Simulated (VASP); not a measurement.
Here is a VASP 6.6.1 calculation.

File INCAR:

```
SYSTEM = BaSn2
PREC = Accurate
ENCUT = 520
EDIFF = 1E-7
ISMEAR = -1
SIGMA = 0.05
LREAL = .FALSE.
LASPH = .TRUE.
NELM = 80
ALGO = Normal
ISIF = 2
LWAVE = .FALSE.
LCHARG = .TRUE.
GGA = PE
LELF = .TRUE.
LVHAR = .TRUE.
NBANDS = 26
```

Contents of KPOINTS:

```
Automatic mesh
0
G
  7 7 5
  0 0 0
```

Contents of POSCAR:

```
BaSn2
1.0
    4.6520000000      0.0000000000      0.0000000000
   -2.3260000000      4.0287501784      0.0000000000
    0.0000000000      0.0000000000      5.5460000000
Ba Sn
1 2
Direct
    0.0035590000      0.0063420000      0.5025370000
    0.3419120000      0.6769690000      0.1001090000
    0.6661700000      0.3395310000      0.8974910000
```

Potentials or basis: VASP PAW PBE potentials, release 64 (Ba_sv, Sn_d).

Run with:

```bash
$ cat potpaw_PBE.64/Ba_sv/POTCAR potpaw_PBE.64/Sn_d/POTCAR > POTCAR
$ mpirun -np 1 vasp_std > vasp.out
```

Question: Predict the band gap on the k mesh.

Answer: 0.17 eV, indirect (least direct gap 0.47 eV).

Question: What does it give for the pressure?

Answer: 2.3 GPa.

Stress tensor (GPa, compression positive):
```
 2.61 -0.11 -0.11
-0.11  2.72 -0.06
-0.11 -0.06  1.70
```

Caveat: spin-orbit coupling is left out, which moves the levels of the heavy elements; an odd mesh through Γ misses points on the zone boundary, where band edges often lie.

Timing: the PBE single point behind this (3 atoms in its input) needed 3.9 min on one MPI rank of Intel Xeon Platinum 8488C (Sapphire Rapids). The host was shared with other jobs.
